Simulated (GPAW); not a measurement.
MgO2: equation of state with PBEint

MgO2:

```
Mg O
1.0
     4.82861    0.00000    0.00000
     0.00000    4.82861    0.00000
     0.00000    0.00000    4.82861
Mg O
4 8
Direct
  0.00000 0.00000 0.00000
  0.50000 0.00000 0.50000
  0.50000 0.50000 0.00000
  0.00000 0.50000 0.50000
  0.58942 0.91058 0.08942
  0.91058 0.08942 0.58942
  0.08942 0.58942 0.91058
  0.41058 0.41058 0.41058
  0.58942 0.58942 0.58942
  0.91058 0.41058 0.08942
  0.08942 0.91058 0.41058
  0.41058 0.08942 0.91058
```

The cell is a database's computed one.

| Property | Result |
| --- | --- |
| Program | GPAW 26.7.0 |
| Task | equation of state |
| Functional | PBEint |
| Potentials or basis | PAW data sets generated in the run's folder for this functional |
| Cutoff | 800 eV |
| Basis | pw |
| k mesh | 4 × 4 × 4 |
| Occupations | fermi-dirac, width 0.05 eV |
| Spin | no spin polarisation |
| Maxiter | 150 |
| Eos scales | [0.94, 0.96, 0.98, 1.0, 1.02, 1.04, 1.06] |

| Property | Result |
| --- | --- |
| Equilibrium volume | 9.61 Å³/atom |
| Bulk modulus at fixed shape and positions | 145 GPa |
| Pressure derivative of the bulk modulus | 3.8 |

Energy against volume, from the lowest point:
```csv
volume (Å³/atom),energy (meV/atom)
8.819,34.26
9.007,19.30
9.194,8.88
9.382,2.61
9.569,0.00
9.757,0.82
9.945,4.78
```

Wall time 11 min on 1 thread of Arm Neoverse V2, with other jobs on the host, peak memory 0.56 GiB.

Caveat: the k mesh is coarse; the cell was scaled at fixed shape and fractional positions, which overstates the stiffness of a crystal with free parameters, most of all of layers and chains.
